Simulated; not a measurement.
## Quadrupolar parameters in AlSbO3

The cell is a computed structure from the Materials Project (it need not be an observed phase), atoms as given.

```yaml
crystal:
  lattice:
    - [5.11810, 0.00000, 0.00000]
    - [0.00762, 5.50321, 0.00000]
    - [0.00809, 0.01664, 11.53030]
  atoms:
    - { symbol: Al, position: [0.99751, 0.90202, 0.73764] }
    - { symbol: Al, position: [0.50131, 0.42825, 0.26275] }
    - { symbol: Al, position: [0.49834, 0.57179, 0.76152] }
    - { symbol: Al, position: [0.00257, 0.09819, 0.23897] }
    - { symbol: Sb, position: [0.48998, 0.05698, 0.56551] }
    - { symbol: Sb, position: [0.00833, 0.58132, 0.43518] }
    - { symbol: Sb, position: [0.99094, 0.41801, 0.93375] }
    - { symbol: Sb, position: [0.51043, 0.94457, 0.06693] }
    - { symbol: O, position: [0.65120, 0.47356, 0.39882] }
    - { symbol: O, position: [0.84725, 0.94399, 0.60058] }
    - { symbol: O, position: [0.15322, 0.05764, 0.10184] }
    - { symbol: O, position: [0.34820, 0.52602, 0.89765] }
    - { symbol: O, position: [0.47706, 0.33810, 0.66286] }
    - { symbol: O, position: [0.02531, 0.86357, 0.33723] }
    - { symbol: O, position: [0.97562, 0.13507, 0.83653] }
    - { symbol: O, position: [0.52306, 0.66163, 0.16353] }
    - { symbol: O, position: [0.66630, 0.16611, 0.20164] }
    - { symbol: O, position: [0.83384, 0.64030, 0.79775] }
    - { symbol: O, position: [0.16595, 0.35918, 0.29932] }
    - { symbol: O, position: [0.33357, 0.83369, 0.70000] }
```

Sites (sets of like atoms) are named by element and the number of their first atom in this list.

The numbers come from a DFT calculation (PBE, plane waves and PAW, scalar-relativistic, 420 eV cutoff, Γ-centred 5×4×2 k-points, Fermi–Dirac smearing 0.02 eV).

Conventions: |V_zz| ≥ |V_yy| ≥ |V_xx|, η = (V_xx − V_yy)/V_zz, C_Q = eQV_zz/h. Directions are in the Cartesian axes of the cell vectors above, for the atom listed; none is given where the gradient is under 0.02 or η is above 0.95.

| site | first atom | first shell | V_zz (10²¹ V/m²) | η | direction of V_zz (x, y, z) |
| --- | --- | --- | --- | --- | --- |
| Al1 | 1 | 4 O at 1.72–1.81 Å | -1.77 | 0.24 | 0.11 0.56 0.82 |
| Al2 | 2 | 4 O at 1.72–1.81 Å | -1.69 | 0.32 | 0.12 -0.51 0.85 |
| Al3 | 3 | 4 O at 1.72–1.81 Å | -1.68 | 0.31 | -0.13 0.51 0.85 |
| Al4 | 4 | 4 O at 1.72–1.81 Å | -1.75 | 0.24 | -0.11 -0.57 0.82 |
| Sb5 | 5 | 3 O at 1.91–2.13 Å | -38.7 | 0.61 | 0.49 0.22 0.85 |
| Sb6 | 6 | 3 O at 1.92–2.14 Å | -38.9 | 0.62 | 0.51 -0.23 0.83 |
| Sb7 | 7 | 3 O at 1.92–2.14 Å | -38.9 | 0.62 | -0.52 0.23 0.82 |
| Sb8 | 8 | 3 O at 1.91–2.13 Å | -38.6 | 0.61 | -0.49 -0.22 0.84 |
| O9 | 9 | 1 Al at 1.77 Å, 1 Sb at 1.97 Å, angle 130°; also 1 Sb at 3.10 Å | 7.31 | 0.17 | 0.89 0.28 0.36 |
| O10 | 10 | 1 Al at 1.77 Å, 1 Sb at 1.97 Å, angle 129°; also 1 Sb at 2.88 Å | 7.05 | 0.28 | 0.89 -0.29 0.35 |
| O11 | 11 | 1 Al at 1.77 Å, 1 Sb at 1.97 Å, angle 129°; also 1 Sb at 2.89 Å | 7.06 | 0.29 | 0.89 -0.29 -0.34 |
| O12 | 12 | 1 Al at 1.77 Å, 1 Sb at 1.97 Å, angle 129°; also 1 Sb at 3.13 Å | 7.34 | 0.18 | 0.89 0.28 -0.36 |
| O13 | 13 | 1 Al at 1.72 Å, 1 Sb at 1.91 Å, angle 172° | 9.43 | 0.18 | 0.00 0.79 0.61 |
| O14 | 14 | 1 Al at 1.72 Å, 1 Sb at 1.92 Å, angle 172° | 9.47 | 0.17 | 0.01 0.79 -0.62 |
| O15 | 15 | 1 Al at 1.72 Å, 1 Sb at 1.92 Å, angle 172° | 9.46 | 0.17 | 0.01 0.79 0.62 |
| O16 | 16 | 1 Al at 1.72 Å, 1 Sb at 1.91 Å, angle 172° | 9.42 | 0.18 | 0.00 0.79 -0.61 |
| O17 | 17 | 2 Al at 1.81 Å, 1 Sb at 2.13 Å | -7.26 | 0.51 | -0.35 -0.64 0.68 |
| O18 | 18 | 2 Al at 1.80–1.81 Å, 1 Sb at 2.14 Å | -7.03 | 0.44 | -0.34 0.64 0.69 |
| O19 | 19 | 2 Al at 1.80–1.81 Å, 1 Sb at 2.14 Å | -7.03 | 0.43 | 0.35 -0.64 0.69 |
| O20 | 20 | 2 Al at 1.81 Å, 1 Sb at 2.13 Å | -7.26 | 0.50 | 0.35 0.64 0.68 |

At O9, O10, O11 and O12 V_zz points along the longer of its two bonds, to Sb (within 9°) in each case. At O13, O14, O15 and O16 V_zz points along the line of its two bonds (within 2°) in each case. At O17, O18, O19 and O20 V_zz stands upright on the plane through its three neighbours (within 3°) in each case.

Without spin–orbit coupling (the program notes it for Sb) the gradients can shift by some per cent, and by up to a factor of two, as the program warns. With these PAW files V_zz is typically within 2 to 3 % of all-electron values, but misses above 10 % occur on Sb.

Cost: the run behind this (20 atoms in its input) needed 63 s of wall time on 2 threads of Arm Neoverse V1, with a peak memory of 0.88 GiB. Command: `dft run input.yaml --threads 2 --pin off --max-ram 5120MiB --backend cpu --events-out ev --progress --plain --runs-dir out`. The host was shared with other jobs. The program was a development build.
